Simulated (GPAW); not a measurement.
Crystal: TaS2.

```
CELL_PARAMETERS angstrom
3.33852 0.00000 0.00000
-1.66926 2.89124 0.00000
0.00000 0.00000 12.55107
ATOMIC_POSITIONS crystal
Ta 0.00000 0.00000 0.75000
Ta 0.00000 0.00000 0.25000
S 0.33333 0.66667 0.37347
S 0.66667 0.33333 0.87347
S 0.66667 0.33333 0.62653
S 0.33333 0.66667 0.12653
```

The cell is a database's computed one.

```yaml
Program: GPAW 26.7.0
Task: relaxation of cell and atoms
Functional: PW91
Potentials_or_basis: PAW data sets generated in the run's folder for this functional
Cutoff: 600 eV
Basis: pw
k_mesh: 6 × 6 × 2
Occupations: fermi-dirac, width 0.05 eV
Spin: no spin polarisation
```

At the start: pressure 1.6 GPa; volume 20.19 Å³/atom.

Task: How do energy, volume and symmetry change on relaxing?

Result: Over 15 steps the energy falls by 5.7 meV/atom and the volume is 22.24 Å³/atom (+10.1 %); space group P6_3/mmc (No. 194, to 0.05 Å).

Step by step:
| step | energy change (eV) | largest force (eV/Å) | pressure (GPa) | volume (Å³) |
| --- | --- | --- | --- | --- |
| 1 | 0.0000 | 0.2703 | 1.60 | 121.15 |
| 2 | -0.0060 | 0.1696 | 1.09 | 121.32 |
| 3 | -0.0115 | 0.0228 | 0.14 | 121.68 |
| 4 | -0.0117 | 0.0281 | 0.12 | 121.71 |
| 5 | -0.0156 | 0.1097 | -0.16 | 122.47 |
| 6 | -0.0189 | 0.1360 | -0.13 | 123.34 |
| 7 | -0.0229 | 0.1043 | 0.25 | 124.65 |
| 8 | -0.0246 | 0.0442 | 0.63 | 125.49 |
| 9 | -0.0254 | 0.0023 | 0.81 | 126.03 |
| 10 | -0.0270 | 0.0541 | 0.94 | 127.09 |
| 11 | -0.0294 | 0.0929 | 0.84 | 128.76 |
| 12 | -0.0318 | 0.0808 | 0.46 | 130.77 |
| 13 | -0.0332 | 0.0318 | 0.09 | 132.15 |
| 14 | -0.0338 | 0.0029 | -0.04 | 132.88 |
| 15 | -0.0341 | 0.0052 | -0.04 | 133.42 |

Final structure:
```cif
data_structure
_symmetry_space_group_name_H-M 'P 1'
_symmetry_Int_Tables_number 1
_cell_length_a 3.3405
_cell_length_b 3.3405
_cell_length_c 13.8059
_cell_angle_alpha 90.000
_cell_angle_beta 90.000
_cell_angle_gamma 120.000
_cell_volume 133.42
loop_
_atom_site_label
_atom_site_type_symbol
_atom_site_fract_x
_atom_site_fract_y
_atom_site_fract_z
_atom_site_occupancy
Ta1 Ta 0.00000 0.00000 0.75000 1
Ta2 Ta 0.00000 0.00000 0.25000 1
S1 S 0.33333 0.66667 0.36344 1
S2 S 0.66667 0.33333 0.86343 1
S3 S 0.66667 0.33333 0.63656 1
S4 S 0.33333 0.66667 0.13657 1
```

Caveat: the k mesh is coarse (spacing up to 0.36 Å⁻¹), so the values aren't converged; the real-space grid changes only in steps as the cell moves; this functional lacks dispersion, which binds the layers, so the pressure and a relaxed spacing across them are unreliable.

The PW91 cell relaxation behind this (6 atoms in its input) took 14 min on one thread of Arm Neoverse V1. The host was shared, so the time is rough.
